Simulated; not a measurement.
**GaP: elastic constants**

This session takes GaP and sets out to get the elastic tensor.

Program: an electronic-structure code. Level of theory: DFT PBE, scalar-relativistic, plane waves, PAW. These are calculated values, not measurements.

2 further runs of the same task are left out: 2 set aside as unsound or not needed.

**Measured values to compare with.**

“Phosphorous dimerization in GaP at high pressure”, 2017, arxiv:1709.06667 reports, for a bulk crystal of GaP: bulk modulus 87.5 ± 0.6 GPa.

The results are compared with them further down.

## 1. Starting point

Symmetry: F-43m, No. 216, cubic system. Conventional cell: a = 5.506 Å, b = 5.506 Å, c = 5.506 Å, α = 90.00°, β = 90.00°, γ = 90.00°. Ga (site symmetry -43m) has 4 P at 2.38 Å as nearest neighbours. Around P (site symmetry -43m) lie 4 Ga at 2.38 Å.

Coordinates:

```cif
data_structure
_symmetry_space_group_name_H-M 'P 1'
_symmetry_Int_Tables_number 1
_cell_length_a 3.8934
_cell_length_b 3.8934
_cell_length_c 3.8934
_cell_angle_alpha 60.000
_cell_angle_beta 60.000
_cell_angle_gamma 60.000
_cell_volume 41.73
loop_
_atom_site_label
_atom_site_type_symbol
_atom_site_fract_x
_atom_site_fract_y
_atom_site_fract_z
_atom_site_occupancy
Ga1 Ga 0.00000 0.00000 0.00000 1
P1 P 0.25000 0.25000 0.25000 1
```

It is the result of an earlier relaxation at this level (volume 20.87 Å³/atom; gap on the mesh: 1.58 eV).

## 2. Elastic constants, atoms relaxed

Input file input.yaml:

```yaml
crystal:
  lattice:
    - [0.0, 2.7530369347, 2.7530369347]
    - [2.7530369347, 0.0, 2.7530369347]
    - [2.7530369347, 2.7530369347, 0.0]
  atoms:
    - { symbol: Ga, position: [0.0, 0.0, 0.0] }
    - { symbol: P, position: [0.25, 0.25, 0.25] }
basis:
  ecutwfc: 420
kpoints:
  mp_grid: { grid: [8, 8, 8] }
hamiltonian:
  xc: pbe
scf:
  occupations: { method: fixed }
output:
  forces: true
  stress: true
  eigenvalues: true
  polarization: {}
elastic:
  mode: relaxed_ion
  stencil: two_point
```

Started as:

```
$ dft run input.yaml --threads 1 --pin off --max-ram 2560MiB --backend cpu --events-out ev --progress --plain --runs-dir out
```

Log:

```text
Warning: RAYON_NUM_THREADS=1 ignored (pool sized by the plan → 1); use --threads N
Engine: dft, aarch64-unknown-linux-gnu
Pseudopotentials: kind: paw
Pseudopotential: Ga, paw, valence charge 13, recommended cutoff 420 eV (normal), Ga.paw
Pseudopotential: P, paw, valence charge 5, recommended cutoff 420 eV (normal), P.paw
Functional definition: PBE
  parameter kappa = 0.804
  parameter beta = 0.06672455060314922
  exchange = pbe_x(kappa = kappa, mu = beta*pi^2/3)
  correlation = pbe_c(beta = beta)
Crystal: 2 atoms, lattice volume = 41.732 Å³
Basis set: ecut = 420 eV, 869 PW (Γ), exchange–correlation on 54×54×54 points (8 copies of the dense FFT grid, shifted against one another)
Bands: 13, of which v1, the nominal top of the filled ones, is band 9 counted from 1 (8 counted from 0)
Symmetry: 24 space group operations
Space group: F-43m (ITA 216), of the structure as read, at distance tolerance 3.5e-5 Å
k-points: 29 of 512 (time reversal used)
Non-local potential: Ga, projectors of the file, l = 0: 2, l = 1: 2, l = 2: 3, l = 3: 1
Non-local potential: P, projectors of the file, l = 0: 2, l = 1: 2, l = 2: 2
PAW form: soft (Blöchl's): semilocal exchange-correlation on the pseudo side does not see the compensation charge
PAW one-centre angular grid: Ga, 590 points (default); XC on 64 Gauss nodes
PAW one-centre angular grid: P, 110 points (default); XC on 64 Gauss nodes
Initial density: superposition of atomic densities (neutral atoms: chi_scale 0, normalization atom), corrected by the library's trained network
Initial wavefunctions: pseudopotential atomic-orbital guess
Functional: x = pbe(κ = 0.804, μ = 0.2195149727645171), c = pbe(β = 0.06672455060314922)
SCF iter   1: F=—  HF=-4539.558283 eV  |F-HF|=—  |Δ(HF+E_count)|=         —  Δρ=1.56e-3  dr2=1.43e-3  ethr=1.77e-3  ⟨swp⟩=5.0  Hψ=1992  notcnv=0  defer=50
preconditioner: auto → none  [insulator: Δε(μ)=1.573 eV  Ē_g=15.383 eV  n_scr=14 (ndim 8)  ℏωp=24.4 eV  f_vac=0.017  ε∞_Penn≈3.5]
SCF iter   2: F=—  HF=-4539.557510 eV  |F-HF|=—  |Δ(HF+E_count)|=   7.73e-4  Δρ=1.18e-3  dr2=4.28e-4  ethr=7.93e-6  ⟨swp⟩=2.9  Hψ=981  notcnv=0  defer=56
SCF iter   3: F=—  HF=-4539.557344 eV  |F-HF|=—  |Δ(HF+E_count)|=   1.66e-4  Δρ=3.60e-4  dr2=5.16e-5  ethr=2.38e-6  ⟨swp⟩=2.0  Hψ=703  notcnv=0  defer=51
SCF iter   4: F=—  HF=-4539.557392 eV  |F-HF|=—  |Δ(HF+E_count)|=   4.79e-5  Δρ=1.08e-4  dr2=3.76e-6  ethr=2.86e-7  ⟨swp⟩=3.0  Hψ=697  notcnv=0  defer=47
SCF iter   5: F=—  HF=-4539.557395 eV  |F-HF|=—  |Δ(HF+E_count)|=   2.64e-6  Δρ=2.93e-5  dr2=3.55e-7  ethr=2.09e-8  ⟨swp⟩=2.0  Hψ=636  notcnv=0  defer=40
SCF iter   6: F=—  HF=-4539.557393 eV  |F-HF|=—  |Δ(HF+E_count)|=   1.85e-6  Δρ=9.91e-6  dr2=2.48e-8  ethr=1.97e-9  ⟨swp⟩=2.0  Hψ=638  notcnv=0  defer=42
SCF iter   7: F=—  HF=-4539.557393 eV  |F-HF|=—  |Δ(HF+E_count)|=   3.48e-8  Δρ=2.43e-6  dr2=1.18e-9  ethr=1.38e-10  ⟨swp⟩=2.1  Hψ=626  notcnv=0  defer=42
SCF iter   8: F=—  HF=-4539.557393 eV  |F-HF|=—  |Δ(HF+E_count)|=  7.52e-10  Δρ=4.63e-7  dr2=4.71e-11  ethr=6.57e-12  ⟨swp⟩=2.0  Hψ=637  notcnv=0  defer=41
SCF iter   9: F=—  HF=-4539.557393 eV  |F-HF|=—  |Δ(HF+E_count)|=  1.91e-11  Δρ=1.35e-7  dr2=3.64e-12  ethr=2.62e-13 (applied; sched 1.00e-12)  ⟨swp⟩=2.1  Hψ=597  notcnv=0  defer=40
SCF iter  10: F=-4539.557393 eV  HF=-4539.557393 eV  |F-HF|=1.82e-12  |Δ(HF+E_count)|=  9.09e-13  Δρ=1.97e-9  dr2=1.06e-15  ethr=1.00e-12  ⟨swp⟩=7.2  Hψ=2496  notcnv=0
SCF 1 converged in 10 iterations: F = -4539.557393 eV  dr2 = 1.06e-15
Crystal: 2 atoms, lattice volume = 41.648 Å³
Symmetry: 8 space group operations
k-points: 59 of 512 (time reversal used)
Initial density: handed on by an earlier stage of this run
Initial wavefunctions: pseudopotential atomic-orbital guess (no wavefunctions were taken with the density)
iter 1 solved again at ethr=6.29e-6 eV; its pass at ethr=3.10e-3 eV (dr2=1.13e-3 eV) is discarded
SCF iter   1: F=—  HF=-4539.557930 eV  |F-HF|=—  |Δ(HF+E_count)|=         —  Δρ=4.11e-3  dr2=1.90e-3  ethr=6.29e-6  ⟨swp⟩=2.5  Hψ=5970  notcnv=0  defer=112
eigensolver tolerance schedule calibrated: the retry pair's looser diagonalisation under-reported the residual by θ = 0.41 (0.15/decade); ethr = c·dr2/N_el runs at the constant in force after the calibration composes with the one it found (an armed cap, an earlier calibration), c = 4.4e-2
preconditioner: auto → none  [insulator: Δε(μ)=1.572 eV  Ē_g=15.324 eV  n_scr=14 (ndim 8)  ℏωp=24.4 eV  f_vac=0.011  ε∞_Penn≈3.5]
SCF iter   2: F=—  HF=-4539.557350 eV  |F-HF|=—  |Δ(HF+E_count)|=   5.80e-4  Δρ=1.36e-3  dr2=1.36e-4  ethr=4.66e-6  ⟨swp⟩=2.1  Hψ=1426  notcnv=0  defer=116
SCF iter   3: F=—  HF=-4539.557316 eV  |F-HF|=—  |Δ(HF+E_count)|=   3.38e-5  Δρ=6.73e-4  dr2=4.08e-5  ethr=3.33e-7  ⟨swp⟩=2.0  Hψ=1408  notcnv=0  defer=102
SCF iter   4: F=—  HF=-4539.557324 eV  |F-HF|=—  |Δ(HF+E_count)|=   7.96e-6  Δρ=1.30e-4  dr2=1.78e-6  ethr=9.99e-8  ⟨swp⟩=2.0  Hψ=1359  notcnv=0  defer=96
SCF iter   5: F=—  HF=-4539.557329 eV  |F-HF|=—  |Δ(HF+E_count)|=   5.43e-6  Δρ=4.16e-5  dr2=4.73e-7  ethr=4.36e-9  ⟨swp⟩=2.1  Hψ=1301  notcnv=0  defer=89
SCF iter   6: F=—  HF=-4539.557330 eV  |F-HF|=—  |Δ(HF+E_count)|=   3.19e-7  Δρ=2.10e-6  dr2=1.02e-9  ethr=1.16e-9  ⟨swp⟩=2.0  Hψ=1298  notcnv=0  defer=89
SCF iter   7: F=—  HF=-4539.557330 eV  |F-HF|=—  |Δ(HF+E_count)|=  3.27e-10  Δρ=3.16e-7  dr2=5.51e-11  ethr=2.50e-12  ⟨swp⟩=2.9  Hψ=1404  notcnv=0  defer=89
SCF iter   8: F=—  HF=-4539.557330 eV  |F-HF|=—  |Δ(HF+E_count)|=  1.46e-11  Δρ=3.38e-8  dr2=4.68e-13  ethr=1.35e-13 (applied; sched 1.00e-12)  ⟨swp⟩=2.1  Hψ=1010  notcnv=0  defer=89
SCF iter   9: F=-4539.557330 eV  HF=-4539.557330 eV  |F-HF|=0.00e0  |Δ(HF+E_count)|=    0.00e0  Δρ=7.67e-9  dr2=3.94e-14  ethr=1.00e-12  ⟨swp⟩=5.7  Hψ=2980  notcnv=0
SCF 2 converged in 9 iterations: F = -4539.557330 eV  dr2 = 3.94e-14
NSCF: frozen V_eff on 62 k-points
Crystal: 2 atoms, lattice volume = 41.815 Å³
iter 1 solved again at ethr=1.64e-5 eV; its pass at ethr=3.10e-3 eV (dr2=2.95e-3 eV) is discarded
SCF iter   1: F=—  HF=-4539.557383 eV  |F-HF|=—  |Δ(HF+E_count)|=         —  Δρ=4.09e-3  dr2=1.89e-3  ethr=1.64e-5  ⟨swp⟩=2.8  Hψ=5767  notcnv=0  defer=115
preconditioner: auto → none  [insulator: Δε(μ)=1.569 eV  Ē_g=15.429 eV  n_scr=14 (ndim 8)  ℏωp=24.4 eV  f_vac=0.011  ε∞_Penn≈3.5]
SCF iter   2: F=—  HF=-4539.557215 eV  |F-HF|=—  |Δ(HF+E_count)|=   1.68e-4  Δρ=1.36e-3  dr2=1.36e-4  ethr=1.05e-5  ⟨swp⟩=2.1  Hψ=1422  notcnv=0  defer=117
SCF iter   3: F=—  HF=-4539.557287 eV  |F-HF|=—  |Δ(HF+E_count)|=   7.16e-5  Δρ=6.65e-4  dr2=4.01e-5  ethr=7.53e-7  ⟨swp⟩=2.0  Hψ=1406  notcnv=0  defer=104
SCF iter   4: F=—  HF=-4539.557321 eV  |F-HF|=—  |Δ(HF+E_count)|=   3.45e-5  Δρ=1.29e-4  dr2=1.82e-6  ethr=2.23e-7  ⟨swp⟩=2.0  Hψ=1341  notcnv=0  defer=99
SCF iter   5: F=—  HF=-4539.557326 eV  |F-HF|=—  |Δ(HF+E_count)|=   4.63e-6  Δρ=4.17e-5  dr2=4.71e-7  ethr=1.01e-8  ⟨swp⟩=2.0  Hψ=1271  notcnv=0  defer=93
SCF iter   6: F=—  HF=-4539.557326 eV  |F-HF|=—  |Δ(HF+E_count)|=   4.72e-7  Δρ=1.85e-6  dr2=8.24e-10  ethr=2.62e-9  ⟨swp⟩=2.6  Hψ=1244  notcnv=0  defer=93
SCF iter   7: F=—  HF=-4539.557326 eV  |F-HF|=—  |Δ(HF+E_count)|=  8.73e-11  Δρ=3.22e-7  dr2=4.97e-11  ethr=4.58e-12  ⟨swp⟩=3.1  Hψ=1308  notcnv=0  defer=91
SCF iter   8: F=—  HF=-4539.557326 eV  |F-HF|=—  |Δ(HF+E_count)|=  1.00e-11  Δρ=3.61e-8  dr2=7.05e-13  ethr=2.76e-13 (applied; sched 1.00e-12)  ⟨swp⟩=2.0  Hψ=1003  notcnv=0  defer=89
SCF iter   9: F=-4539.557326 eV  HF=-4539.557326 eV  |F-HF|=9.09e-13  |Δ(HF+E_count)|=    0.00e0  Δρ=8.54e-9  dr2=4.84e-14  ethr=1.00e-12  ⟨swp⟩=5.4  Hψ=2846  notcnv=0
SCF 3 converged in 9 iterations: F = -4539.557326 eV  dr2 = 4.84e-14
NSCF: frozen V_eff on 62 k-points
Symmetry: 4 space group operations
k-points: 95 of 512 (time reversal used)
iter 1 solved again at ethr=4.27e-6 eV; its pass at ethr=3.10e-3 eV (dr2=7.69e-4 eV) is discarded
SCF iter   1: F=—  HF=-4539.557391 eV  |F-HF|=—  |Δ(HF+E_count)|=         —  Δρ=2.06e-3  dr2=6.00e-4  ethr=4.27e-6  ⟨swp⟩=2.7  Hψ=9646  notcnv=0  defer=188
preconditioner: auto → none  [insulator: Δε(μ)=1.569 eV  Ē_g=15.376 eV  n_scr=14 (ndim 8)  ℏωp=24.4 eV  f_vac=0.011  ε∞_Penn≈3.5]
SCF iter   2: F=—  HF=-4539.557324 eV  |F-HF|=—  |Δ(HF+E_count)|=   6.72e-5  Δρ=9.20e-4  dr2=8.18e-5  ethr=3.33e-6  ⟨swp⟩=2.4  Hψ=1873  notcnv=0  defer=187
SCF iter   3: F=—  HF=-4539.557348 eV  |F-HF|=—  |Δ(HF+E_count)|=   2.34e-5  Δρ=1.42e-4  dr2=1.44e-6  ethr=4.54e-7  ⟨swp⟩=2.5  Hψ=2119  notcnv=0  defer=167
SCF iter   4: F=—  HF=-4539.557350 eV  |F-HF|=—  |Δ(HF+E_count)|=   2.45e-6  Δρ=1.86e-5  dr2=3.12e-8  ethr=8.01e-9  ⟨swp⟩=2.1  Hψ=2008  notcnv=0  defer=163
SCF iter   5: F=—  HF=-4539.557350 eV  |F-HF|=—  |Δ(HF+E_count)|=   1.40e-7  Δρ=3.37e-6  dr2=5.02e-9  ethr=1.73e-10  ⟨swp⟩=2.0  Hψ=2091  notcnv=0  defer=163
SCF iter   6: F=—  HF=-4539.557350 eV  |F-HF|=—  |Δ(HF+E_count)|=  4.04e-10  Δρ=1.51e-6  dr2=9.32e-10  ethr=2.79e-11  ⟨swp⟩=2.0  Hψ=2106  notcnv=0  defer=160
SCF iter   7: F=—  HF=-4539.557350 eV  |F-HF|=—  |Δ(HF+E_count)|=  5.38e-10  Δρ=2.78e-7  dr2=1.54e-11  ethr=5.18e-12  ⟨swp⟩=2.0  Hψ=2102  notcnv=0  defer=154
SCF iter   8: F=—  HF=-4539.557350 eV  |F-HF|=—  |Δ(HF+E_count)|=  5.46e-12  Δρ=4.51e-8  dr2=4.65e-13  ethr=8.56e-14 (applied; sched 1.00e-12)  ⟨swp⟩=3.0  Hψ=2136  notcnv=0  defer=152
SCF iter   9: F=-4539.557350 eV  HF=-4539.557350 eV  |F-HF|=1.82e-12  |Δ(HF+E_count)|=  1.82e-12  Δρ=4.30e-9  dr2=3.98e-15  ethr=1.00e-12  ⟨swp⟩=5.0  Hψ=4475  notcnv=0
SCF 4 converged in 9 iterations: F = -4539.557350 eV  dr2 = 3.98e-15
relax step   1: F+E_penalty+E_count = -4539.55735015 eV  Δ(F+E_penalty+E_count) = +0.000e0 eV  max|allowed force component| = 1.338e-2 eV/Å  Δτ_max = 0.0000 Å  (9 SCF iters, accepted)
[... 10 lines left out ...]
relax step   2: F+E_penalty+E_count = -4539.55735824 eV  Δ(F+E_penalty+E_count) = -8.093e-6 eV  max|allowed force component| = 5.239e-3 eV/Å  Δτ_max = 0.0004 Å  (6 SCF iters, accepted)
[... 9 lines left out ...]
relax step   3: F+E_penalty+E_count = -4539.55735971 eV  Δ(F+E_penalty+E_count) = -1.465e-6 eV  max|allowed force component| = 1.095e-7 eV/Å  Δτ_max = 0.0003 Å  (7 SCF iters, accepted)
[... 18 lines left out ...]
relax step   1: F+E_penalty+E_count = -4539.55735015 eV  Δ(F+E_penalty+E_count) = +0.000e0 eV  max|allowed force component| = 1.338e-2 eV/Å  Δτ_max = 0.0000 Å  (9 SCF iters, accepted)
[... 9 lines left out ...]
relax step   2: F+E_penalty+E_count = -4539.55735824 eV  Δ(F+E_penalty+E_count) = -8.093e-6 eV  max|allowed force component| = 5.239e-3 eV/Å  Δτ_max = 0.0004 Å  (7 SCF iters, accepted)
[... 7 lines left out ...]
relax step   3: F+E_penalty+E_count = -4539.55735971 eV  Δ(F+E_penalty+E_count) = -1.465e-6 eV  max|allowed force component| = 1.001e-8 eV/Å  Δτ_max = 0.0003 Å  (6 SCF iters, accepted)
iter 1 solved again at ethr=1.00e-12 eV; its pass at ethr=3.10e-3 eV (dr2=1.55e-12 eV) is discarded
SCF iter   1: F=—  HF=-4539.557360 eV  |F-HF|=—  |Δ(HF+E_count)|=         —  Δρ=8.16e-8  dr2=1.24e-12  ethr=1.00e-12  ⟨swp⟩=2.8  Hψ=7163  notcnv=0  defer=74
SCF iter   2: F=—  HF=-4539.557360 eV  |F-HF|=—  |Δ(HF+E_count)|=   1.91e-7  Δρ=5.70e-8  dr2=1.41e-12  ethr=6.90e-15 (applied; sched 1.00e-12)  ⟨swp⟩=4.2  Hψ=2852  notcnv=0  defer=74
SCF iter   3: F=—  HF=-4539.557360 eV  |F-HF|=—  |Δ(HF+E_count)|=  9.09e-13  Δρ=3.40e-8  dr2=3.30e-13  ethr=7.85e-15 (applied; sched 1.00e-12)  ⟨swp⟩=1.1  Hψ=1247  notcnv=0  defer=74
SCF iter   4: F=-4539.557360 eV  HF=-4539.557360 eV  |F-HF|=1.82e-12  |Δ(HF+E_count)|=  1.82e-12  Δρ=1.97e-8  dr2=8.93e-14  ethr=1.00e-12  ⟨swp⟩=3.0  Hψ=4230  notcnv=0
SCF 11 converged in 4 iterations: F = -4539.557360 eV  dr2 = 8.93e-14
NSCF: frozen V_eff on 98 k-points
NSCF: frozen V_eff on 32 k-points
SCF converged after 10 iterations
Free energy (F): -4539.557393 eV
Harris-Foulkes:  -4539.557393 eV  (|F-HF|=1.82e-12)
Internal energy: -4539.557393 eV  (E = F + TS)
E sigma→0 (E₀):  -4539.557393 eV
Fermi energy:    6.707062 eV
--- Per-component energies (eV) ---
  E_band       = -63.773867
  E_kinetic    = 185.374890
  E_local      = -2220.794179  (includes V_loc(G=0)·N_el)
  E_nonlocal   = 458.828537
  E_hartree    = 1025.292370
  E_xc         = -130.304213
  E_vxc        = -118.400838  (∫ρ·V_xc dr)
  E_paw        = -2558.558547  (= ΣΔE_a)
  E_vpaw       = -419.366930  (= ΣTr[D̂ρ^β])
  E_aug_tail   = -0.000085  (compensation charges beyond the density's cutoff)
  E_ewald      = -1299.396164
  E_smearing   = -0.000000  (= −TS)
  E_closure    = -0.000000  (closes the sum)
  Σ components = -4539.557393   (vs F -4539.557393, Δ=0.00e0)
--- Forces (eV/Å), atoms counted from 1 ---
  atom   1  Ga     0.00000000    -0.00000000    -0.00000000
  atom   2  P     -0.00000000     0.00000000     0.00000000
  max |Σ_I F_I| component: 1.11e-16 eV/Å
--- Stress (GPa, compression-positive) ---
       -0.000081      -0.000000      -0.000000
        0.000000      -0.000081       0.000000
        0.000000       0.000000      -0.000081
  P = ⅓ Tr σ = -0.0001 GPa (-0.001 kbar)
--- Band table (eV; the first three rows and the last of 29) ---
  k-point 0: bands = ["-7.7767", "-7.7767", "-7.7767", "-7.6861", "-7.6861", "-5.5602", "6.7071", "6.7071", "6.7071", "8.2854", "10.5991", "10.5991", "10.5991"]
  k-point 1: bands = ["-7.7886", "-7.7724", "-7.7724", "-7.6861", "-7.6861", "-5.3658", "5.0823", "6.4885", "6.4885", "8.9897", "10.9349", "10.9349", "11.1097"]
  k-point 2: bands = ["-7.8153", "-7.7633", "-7.7633", "-7.6849", "-7.6849", "-4.8155", "2.8976", "6.0731", "6.0731", "8.7582", "11.4307", "11.4307", "12.8997"]
  k-point 28: bands = ["-7.8658", "-7.7417", "-7.7223", "-7.6995", "-7.6781", "-2.6519", "0.2884", "3.2742", "3.4317", "11.4014", "11.4365", "12.7193", "12.8572"]
--- Elastic constants: 2 strain directions × 2 members + reference (group order 24) ---
  dense FFT box of the reference and of every strained cell: 27×27×27
  strains applied: 11, 23; error gains: componentwise 1.00 (the most a stress slope's error grows in a printed constant), spectral 1.73 (1 for all six strains in a standard setting)
  C = ∂σ_k/∂η_j (tension-positive GPa; Voigt order 11 22 33 23 13 12):
       125.522     52.553     52.553      0.000     -0.000     -0.000
        52.553    125.522     52.553      0.000     -0.000     -0.000
        52.553     52.553    125.522      0.000     -0.000     -0.000
         0.000     -0.000     -0.000     64.561     -0.000      0.000
         0.000      0.000      0.000      0.000     64.561      0.000
         0.000     -0.000      0.000      0.000      0.000     64.561
  reference stress σ⁰ (GPa):      0.000      0.000      0.000     -0.000      0.000      0.000
  C* (energy form; C + prestress term) asymmetry max|C*_kj − C*_jk| = 2.842e-14 GPa — a small one proves nothing (zero by symmetry where the batch's group is 432, −43m or m−3m); a large one is finite-difference/SCF noise where every solve meets its electron count
  moduli (Voigt/Reuss/Hill, GPa): K = 76.88/76.88/76.88   G = 53.33/49.37/51.35   E = 125.99   ν = 0.227
  mechanically stable: yes (min eigenvalue of sym C = 64.56 GPa)
  e, the proper piezoelectric tensor (elastic.mode: relaxed_ion; C/m²; rows x y z; Voigt order 11 22 33 23 13 12):
      -0.00000    0.00000    0.00000   -0.19774    0.00000    0.00000
       0.00000    0.00000    0.00000    0.00000   -0.19774    0.00000
       0.00000   -0.00000    0.00000   -0.00000    0.00000   -0.19774
  ±, each entry's uncertainty from the finite density of the strings (C/m²), an estimate: the size of the correction for it that the entry includes:
       0.00000    0.00000    0.00000    0.00590    0.00000    0.00000
       0.00000    0.00000    0.00000    0.00000    0.00590    0.00000
       0.00000    0.00000    0.00000    0.00000    0.00000    0.00590
  the group's symmetry takes up to 1.5e-8 C/m² out of the measured responses: error of the strings' finite density and of the mesh across them, as far as it breaks the symmetry (raise kpoints.mp_grid and any string_points); the largest step of a string from the reference is 0.005 rad
  strain η (Voigt 11):  stress-route row diagonal C_11 = 125.52 GPa, energy-path curvature d²(F+E_count+ΔE)/dδ²/Ω₀ = 125.96 GPa
         δ    σ_11 (GPa)             F (eV)   n_scf  n_hpsi   n_pw
    -2.000e-3      -0.2516       -4539.5573297       9   18716    869   relax 0 steps, max|allowed force component| 8.33e-17 eV/Å
     2.000e-3       0.2505       -4539.5573262       9   18167    869   relax 0 steps, max|allowed force component| 8.33e-17 eV/Å
  strain η (Voigt 23):  stress-route row diagonal C_44 = 64.56 GPa, energy-path curvature d²(F+E_count+ΔE)/dδ²/Ω₀ = 64.82 GPa
         δ    σ_23 (GPa)             F (eV)   n_scf  n_hpsi   n_pw
    -2.000e-3      -0.1291       -4539.5573597       4   16646    869   relax 3 steps, max|allowed force component| 1.10e-7 eV/Å
     2.000e-3       0.1291       -4539.5573597       4   16382    869   relax 3 steps, max|allowed force component| 1.00e-8 eV/Å
--- Formal polarisation (Berry phase): one branch of a lattice of values; only differences between neighbouring runs are physical ---
  axis  mesh            electronic          ionic      p = total  spread (rad)  least overlap  resolved gap  δp at fixed H ≤   (phases in cycles; p mod 1; gap in eV; gap and δp judge the states as solved, not the mesh's step, its correction or the SCF's stop)
  b1    8×8×8           0.00000000     1.25000000     1.25000000      0.275928         0.7931        1.5783           3.1e-6
  b2    8×8×8           0.00000000     1.25000000     1.25000000      0.275928         0.7931        1.5783           3.1e-6
  b3    8×8×8           0.00000000     1.25000000     1.25000000      0.275928         0.7931        1.5783           3.1e-6
  quantum along a1:   0.09329555 e/Å² =   149.475949 µC/cm²
  quantum along a2:   0.09329555 e/Å² =   149.475949 µC/cm²
  quantum along a3:   0.09329555 e/Å² =   149.475949 µC/cm²
  P = (  0.16492479,   0.16492479,   0.16492479) e/Å² = (  264.238643,   264.238643,   264.238643) µC/cm²  (mod the quanta)
```

Wall time 64 s (1 thread of Arm Neoverse V2, shared host); peak memory 0.41 GiB.

What follows for a polycrystal (Hill averages; density 4.007 g/cm³):

| quantity | value |
| --- | --- |
| bulk modulus B | 76.9 GPa |
| shear modulus G | 51.3 GPa |
| B/G | 1.50 |
| universal anisotropy index | 0.40 |
| sound speeds v_l, v_t | 6023, 3580 m/s |
| Debye temperature Θ | 429 K |

Young's modulus by Cartesian direction:

| direction | E (GPa) |
| --- | --- |
| (1, 0, 0) | 95 |
| (0, 1, 0) | 95 |
| (0, 0, 1) | 95 |
| (1, 1, 0) | 132 |
| (1, 0, 1) | 132 |
| (0, 1, 1) | 132 |
| (1, 1, 1) | 151 |

Proper relaxed-ion piezoelectric tensor e (C/m²; columns xx yy zz yz xz xy; signs follow the cell's orientation):

```
x    0.000  0.000  0.000 -0.198  0.000  0.000
y    0.000  0.000  0.000  0.000 -0.198  0.000
z    0.000  0.000  0.000  0.000  0.000 -0.198
```

Strain coefficients d = e·C⁻¹ (pC/N):

```
x    0.00  0.00  0.00 -3.06  0.00  0.00
y    0.00  0.00  0.00  0.00 -3.06  0.00
z    0.00  0.00  0.00  0.00  0.00 -3.06
```

## 3. Results

```
                                                quantity            value
                             C11, C12, C44 (relaxed-ion)  126, 53, 65 GPa
                            B, G, E (Hill) (relaxed-ion)  77, 51, 126 GPa
                             Poisson ratio (relaxed-ion)             0.23
                                       Debye temperature            429 K
largest piezoelectric component e, in size (relaxed-ion)        0.20 C/m²
```

**Reading.** It is stable against strain: the least eigenvalue of C is 65 GPa. By Pugh's rule of thumb B/G = 1.50 (under 1.75) points to a brittle solid; Young's modulus ranges from about 95 to 151 GPa with direction. Measured bulk modulus of GaP: 87.5 GPa (“Phosphorous dimerization in GaP at high pressure”, 2017, arxiv:1709.06667). This calculation gives 77 GPa (-12.1 %). The run is for a static lattice at zero temperature. Lacking a centre of inversion, it is piezoelectric, with |d| up to 3.1 pC/N.
